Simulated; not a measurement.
Set up this calculation, as the native input.

* Task: density of states
* Functional: r2SCAN
* Potentials or basis: built-in PAW
* Cutoff: 500 eV (not typed: the program's choice for these potentials)
* k mesh: 5 × 5 × 5
* Occupations: fermi-dirac, width 0.05 eV
* Spin: no spin polarisation
* Hubbard terms: Zr d U = 6 eV
* Hubbard projectors: ortho-atomic (the default)
* Double counting: fll (the default)

The system is ZrO2.

```
Zr O
1.0
     5.42060    0.00000    0.00000
    -1.93807    5.06841    0.00000
    -1.70992   -2.48582    4.88659
Zr O
3 6
Direct
  0.50000 0.00000 0.00000
  0.68254 0.81711 0.49966
  0.31746 0.18289 0.50034
  0.32644 0.82661 0.23045
  0.87397 0.03165 0.28554
  0.46460 0.62533 0.71211
  0.12603 0.96835 0.71446
  0.53540 0.37467 0.28789
  0.67356 0.17339 0.76955
```

The cell comes from a database or a generator and needn't be the stable form of this composition.

One way to write it, as run:

input.yaml

```yaml
crystal:
  lattice:
    - [5.4206002078, 0.0, 0.0]
    - [-1.9380668938, 5.0684057274, 0.0]
    - [-1.7099167322, -2.4858155556, 4.8865885436]
  atoms:
    - { symbol: Zr, position: [0.5, 0.0, 0.0] }
    - { symbol: Zr, position: [0.68253909, 0.81711481, 0.49966408] }
    - { symbol: Zr, position: [0.31746091, 0.18288519, 0.50033592] }
    - { symbol: O, position: [0.32644166, 0.82661231, 0.23044715] }
    - { symbol: O, position: [0.87397444, 0.03165411, 0.2855448] }
    - { symbol: O, position: [0.46459987, 0.62532707, 0.71210682] }
    - { symbol: O, position: [0.12602556, 0.96834589, 0.7144552] }
    - { symbol: O, position: [0.53540013, 0.37467293, 0.28789318] }
    - { symbol: O, position: [0.67355834, 0.17338769, 0.76955285] }
hamiltonian:
  xc: r2scan
  pseudopotentials: { kind: paw }
  hubbard: { sites: [{ species: Zr, l: d, u_eff: 6.0 }] }
kpoints:
  mp_grid: { grid: [5, 5, 5] }
scf:
  occupations: { method: fermi_dirac, width: 0.05 }
  n_extra_bands: 22
output:
  forces: true
  stress: true
  eigenvalues: true
  dos: { projected: false, de: 0.05, nscf_kmesh: { grid: [8, 8, 8] } }
```

Potentials or basis: built-in PAW.

Command:

```sh
$ dft run input.yaml --threads 4 --pin off --max-ram 11264MiB --backend cpu --events-out ev --progress --plain --runs-dir out
```

Results of the run:

```
Pressure               : 5.7 GPa
Largest force          : 0.196 eV/Å
Band gap on the k mesh : 5.68 eV, direct
```

Caveat: odd divisions of the mesh miss points on the zone boundary, where band edges often lie, so the gap on the mesh can be too wide; the PAW data sets come from PBE, with cores solved anew for the run's functional, which leaves a small shift of forces and pressure; the density of states is complete only up to the lowest level of the last band computed.

Run time: 65 s on 4 threads of Arm Neoverse N1 (shared host), peak memory 2.5 GiB.
